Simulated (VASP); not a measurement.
**YC2 under changes of volume**

One of the cells (14.224 Å³/atom); the others are scaled copies at fixed shape and fractional positions:

```
Y C
1.0
    -1.85073    1.85073    3.11459
     1.85073   -1.85073    3.11459
     1.85073    1.85073   -3.11459
Y C
1 2
Cartesian
  0.0000 0.0000 0.0000
  0.0000 0.0000 3.7680
  0.0000 0.0000 2.4612
```

| Property | Result |
| --- | --- |
| Program | VASP 6.6.1 |
| Functional | PBE |
| Potentials or basis | VASP PAW PBE potentials, release 64 (Y_sv, C) |
| Cutoff | 520 eV |
| k mesh | 10 × 10 × 10 |
| Occupations | fermi-dirac, width 0.05 eV |
| Spin | no spin polarisation |

```csv
volume (Å³/atom),energy over the lowest point (meV/atom),pressure (GPa),largest force (eV/Å)
13.108,?,?,?
13.387,10.72,6.9,1.111
13.666,1.65,3.5,0.641
14.224,0.00,-2.4,0.214
14.503,6.39,-4.9,0.603
14.782,16.99,-7.2,0.969
```

Task: What does the run at 13.108 Å³/atom give?

Result: Energy over the lowest point 26.06 meV/atom; pressure 10.7 GPa; largest force 1.613 eV/Å.

Worked out: A Birch-Murnaghan fit of order 3 (a polynomial in V^(-2/3)) to the other rows has its minimum at 13.99 Å³/atom with B0 = V·E''(V) = 146 GPa and B' = 4.0 at fixed shape and positions, which overstates the stiffness. It gives 26.07 meV/atom at 13.108 Å³/atom, against the run's 26.06, and -dE/dV = 10.7 GPa, against 10.7.

Energies are extrapolated to zero smearing.

Caveats: forces of over 1 eV/Å show positions far from the minimum, so gaps and moduli don't describe the material at rest (some runs).

Timing: 6 timed runs behind this (PBE equation of state; inputs of 3 atoms) took 58 s to 1.7 min of wall time each (median 93 s), on one MPI rank of Intel Xeon Platinum 8488C (Sapphire Rapids). Launch command: `mpirun -np 1 vasp_std > vasp.out`. The hosts were shared, so the times are rough.
